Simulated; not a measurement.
# LiPd: energy and pressure over a range of volumes, part 2 of 2

Aim: scale the cell of LiPd up and down at fixed shape and fractional positions, and get the equilibrium volume and bulk modulus with LAPW, PAW and all-electron datasets made for the crystal.

DFT r²SCAN; a Materials Project cell. «Crystal datasets» are all-electron PAW datasets made for this crystal. The steps go on from the part before.

## (10) Volume × 1.04, PAW

The input, input.yaml:

```yaml
crystal:
  lattice:
    - [2.8127596067, 0.0, 0.0]
    - [-1.4063798034, 2.4359212742, 0.0]
    - [0.0, 0.0, 4.1602521853]
  atoms:
    - { symbol: Li, position: [0.0, 0.0, 0.0] }
    - { symbol: Pd, position: [0.3333333333, 0.6666666667, 0.5] }
kpoints:
  mp_grid: { grid: [15, 15, 9] }
scf:
  occupations: { method: fermi_dirac, width: 0.05 }
hamiltonian:
  xc: r2scan
  pseudopotentials: { kind: paw }
output:
  forces: true
  stress: true
  eigenvalues: true
  efg: { contact_densities: true }
```

Command:

```bash
dft run input.yaml --threads 1 --pin off --max-ram 2048MiB --backend cpu --events-out ev --progress --plain --runs-dir out
```

Log, cut to the lines that bear on the results:

```text
Pd: output.efg is read without spin–orbit coupling, which moves field gradients at and beside such atoms by some per cent and up to a factor of two; PAW files take it under magnetization.noncollinear and magnetization.spin_orbit
[...]
Pseudopotentials: kind: paw
Pseudopotential: Li, paw, valence charge 3, recommended cutoff 500 eV (meta_gga)
Pseudopotential: Pd, paw, valence charge 18, recommended cutoff 500 eV (meta_gga)
Functional definition: r2SCAN
[...]
Crystal: 2 atoms, lattice volume = 28.505 Å³
Basis set: ecut = 500 eV, 723 PW (Γ), exchange–correlation on 96×96×128 points (64 copies of the dense FFT grid, shifted against one another)
Bands: 15, of which v1, the nominal top of the filled ones, is band 11 counted from 1 (10 counted from 0)
Symmetry: 12 space group operations
Space group: P-6m2 (ITA 187), of the structure as read, at distance tolerance 3.1e-5 Å
[...]
--- Forces (eV/Å), atoms counted from 1 ---
  atom   1  Li    -0.00000000    -0.00000000     0.00000000
  atom   2  Pd     0.00000000     0.00000000     0.00000000
[...]
--- Stress (GPa, compression-positive) ---
       -3.731718       0.000000       0.000000
        0.000000      -3.731718       0.000000
        0.000000       0.000000      -2.067338
  P = ⅓ Tr σ = -3.1769 GPa (-31.769 kbar)
--- PAW observables at the nuclei: V_zz in 10²¹ V/m², potentials from the cell's mean, atoms counted from 1 ---
  atom   1  Li V_zz =    -0.205756   η = 0.0000   by run symmetry: allowed
            electrostatic potential = -173.783476 V   contact ρ = 94.362234 e/Å³
  atom   2  Pd V_zz =   +10.569970   η = 0.0000   by run symmetry: allowed
            electrostatic potential = -7245.944949 V   contact ρ = 865081.125955 e/Å³
--- Band table (eV; the first three rows and the last of 135) ---
  k-point 0: bands = ["-75.1537", "-40.0549", "-39.9139", "-39.9139", "-36.0732", "5.2847", "7.3264", "8.6767", "8.6767", "10.0370", "10.0370", "12.6963", "19.3392", "28.3618", "28.3618"]
[...]
```

Wall time 13 s (1 thread, shared host).

Read from it: pressure -3.18 GPa; no gap; Vzz Li1 -0.21 (η = 0.00), Pd2 10.57 (η = 0.00) (10²¹ V/m²).

## (11) Volume × 1.04, crystal datasets

Edit input.yaml of step 10 so:

```diff
@@ -14,3 +14,3 @@
   xc: r2scan
-  pseudopotentials: { kind: paw }
+  pseudopotentials: { kind: all_electron, datasets: crystal }
 output:
```

Command:

```bash
dft run input.yaml --threads 1 --pin off --max-ram 2048MiB --backend cpu --events-out ev --progress --plain --runs-dir out
```

Log, cut to the lines that bear on the results:

```text
[...]
Pd: output.efg is read without spin–orbit coupling, which moves field gradients at and beside such atoms by some per cent and up to a factor of two; PAW files take it under magnetization.noncollinear and magnetization.spin_orbit
[...]
Pseudopotentials: kind: all_electron
Pseudopotential: Li, paw, valence charge 1, recommended cutoff 260 eV (normal), Koelling and Harmon's equation, gaussian nucleus
Pseudopotential: Pd, paw, valence charge 18, recommended cutoff 260 eV (normal), Koelling and Harmon's equation, gaussian nucleus
Functional definition: r2SCAN
[...]
Crystal: 2 atoms, lattice volume = 28.505 Å³
Basis set: ecut = 260 eV, 287 PW (Γ), exchange–correlation on 60×60×90 points (27 copies of the dense FFT grid, shifted against one another)
Bands: 14, of which v1, the nominal top of the filled ones, is band 10 counted from 1 (9 counted from 0)
Symmetry: 12 space group operations
[...]
--- Forces (eV/Å), atoms counted from 1 ---
  atom   1  Li    -0.00000000    -0.00000000     0.00000000
  atom   2  Pd     0.00000000     0.00000000     0.00000000
[...]
--- Stress (GPa, compression-positive) ---
       -3.750029      -0.000000       0.000000
       -0.000000      -3.750029       0.000000
        0.000000       0.000000      -2.090975
  P = ⅓ Tr σ = -3.1970 GPa (-31.970 kbar)
--- PAW observables at the nuclei: V_zz in 10²¹ V/m², potentials from the cell's mean, atoms counted from 1 ---
  atom   1  Li V_zz =    -0.181136   η = 0.0000   by run symmetry: allowed
            electrostatic potential = -173.603924 V   contact ρ = 94.362163 e/Å³
  atom   2  Pd V_zz =   +10.589800   η = 0.0000   by run symmetry: allowed
            electrostatic potential = -7246.891901 V   contact ρ = 864264.468933 e/Å³
--- Band table (eV; the first three rows and the last of 135) ---
  k-point 0: bands = ["-74.3517", "-39.2568", "-39.1168", "-39.1168", "6.0764", "8.1167", "9.4670", "9.4670", "10.8272", "10.8272", "13.4861", "20.1242"]
[...]
```

It took 25 s on 1 thread, shared host.

Result: pressure -3.20 GPa; no gap; Vzz Li1 -0.18 (η = 0.00), Pd2 10.59 (η = 0.00) (10²¹ V/m²).

## (12) All volumes together

The rows at scale 1 come from earlier runs of the unscaled cell with the same settings.

```
          method  volume (Å³/atom)  F above the lowest (meV/atom)  pressure (GPa)  Vzz Li1 (10²¹ V/m²)  Vzz Pd2 (10²¹ V/m²)
            LAPW            13.156                            6.6            4.01                    –                    –
            LAPW            13.430                            1.6            1.88                    –                    –
            LAPW            13.704                            0.0           -0.01                    –                    –
            LAPW            13.978                            1.5           -1.69                    –                    –
            LAPW            14.252                            5.7           -3.18                    –                    –
             PAW            13.156                            6.6            4.02                -0.21                12.30
             PAW            13.430                            1.6            1.89                -0.21                11.83
             PAW            13.704                            0.0           -0.01                -0.21                11.39
             PAW            13.978                            1.5           -1.69                -0.21                10.97
             PAW            14.252                            5.7           -3.18                -0.21                10.57
crystal datasets            13.156                              –            4.01                -0.19                12.26
crystal datasets            13.704                              –           -0.03                -0.18                11.39
crystal datasets            14.252                              –           -3.20                -0.18                10.59
```

## (13) Summary of results

This closing draws on all 2 parts.

```
                      quantity           value
     equilibrium volume (LAPW)  13.702 Å³/atom
           bulk modulus (LAPW)          89 GPa
its pressure derivative (LAPW)             5.0
      equilibrium volume (PAW)  13.703 Å³/atom
            bulk modulus (PAW)          89 GPa
 its pressure derivative (PAW)             5.0
```

What this shows: A third-order Birch-Murnaghan fit to the LAPW pressures puts zero pressure at 13.70 Å³/atom, less than 0.1 % from the given cell, with a bulk modulus of 89 GPa. Shape and positions are held, so a fully relaxed modulus can be lower. PAW's volume lies less than 0.01 % and its modulus less than 0.1 % from LAPW's. No thermal or zero-point expansion is included.
